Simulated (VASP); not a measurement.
Wanted: the native input for a VASP 6.6.1 run.

```yaml
Task: density of states
Functional: PBE
Potentials_or_basis: VASP PAW PBE potentials, release 64 (H, K_sv, N)
Cutoff: 520 eV
k_mesh: 6 × 7 × 4
Occupations: fermi-dirac, width 0.0111 eV
Spin: no spin polarisation
Dipole_correction: no
k_mesh_for_the_DOS: 9 × 11 × 6
Occupations_for_the_DOS: tetrahedron
Further_INCAR_settings: ALGO = Fast; EDIFF = 1e-06
```

KH2N:

```
H K N
1.0
     4.64134    0.00000    0.00000
     0.00000    3.95111    0.00000
    -0.63646    0.00000    6.26585
H K N
4 2 2
Direct
  0.29000 0.04000 0.88000
  0.71000 0.54000 0.12000
  0.71000 0.96000 0.12000
  0.29000 0.46000 0.88000
  0.22800 0.25000 0.29500
  0.77200 0.75000 0.70500
  0.28900 0.25000 0.77800
  0.71100 0.75000 0.22200
```

These files were run (other wordings do the same):

POSCAR

```
KH2N
1.0
    4.6413440000      0.0000000000      0.0000000000
    0.0000000000      3.9511130000      0.0000000000
   -0.6364590000      0.0000000000      6.2658540000
H K N
4 2 2
Direct
    0.2900000000      0.0400000000      0.8800000000
    0.7100000000      0.5400000000      0.1200000000
    0.7100000000      0.9600000000      0.1200000000
    0.2900000000      0.4600000000      0.8800000000
    0.2280000000      0.2500000000      0.2950000000
    0.7720000000      0.7500000000      0.7050000000
    0.2890000000      0.2500000000      0.7780000000
    0.7110000000      0.7500000000      0.2220000000
```

INCAR.step1

```
ALGO = Fast ; EDIFF = 1E-6
ENCUT = 520 ; GGA = PE
ISIF = 2 ; ISMEAR = -1
LASPH = T ; LCHARG = T
LREAL = F ; LWAVE = F
NBANDS = 26 ; NELM = 100
PREC = Accurate ; SIGMA = 0.0111
```

KPOINTS.step1

```
k-points
0
Gamma
  6 7 4
```

INCAR.step2

```
ALGO = Fast ; EDIFF = 1E-6
ENCUT = 520 ; GGA = PE
ICHARG = 11 ; ISIF = 2
ISMEAR = -5 ; LASPH = T
LCHARG = F ; LORBIT = 11
LREAL = F ; LWAVE = F
NEDOS = 2001 ; NELM = 100
PREC = Accurate ; SIGMA = 0.0111
```

KPOINTS.step2

```
k-points
0
Gamma
  9 11 6
```

Potentials or basis: VASP PAW PBE potentials, release 64 (H, K_sv, N).

The run is started by

```bash
$ cat potpaw_PBE.64/H/POTCAR potpaw_PBE.64/K_sv/POTCAR potpaw_PBE.64/N/POTCAR > POTCAR
$ cp INCAR.step1 INCAR
$ cp KPOINTS.step1 KPOINTS
$ mpirun -np 1 vasp_std > vasp.out
$ cp INCAR.step2 INCAR
$ cp KPOINTS.step2 KPOINTS
$ mpirun -np 1 vasp_std > vasp.out
```

Results of the run:

| Item | Value |
| --- | --- |
| Valence electrons inside the program's atomic spheres | H 0.70; K 7.56; N 3.77 |

Run time: 5.6 min on 1 thread of AMD EPYC 9R45 96-Core Processor (Zen 5), on a shared host, peak memory 0.45 GiB.
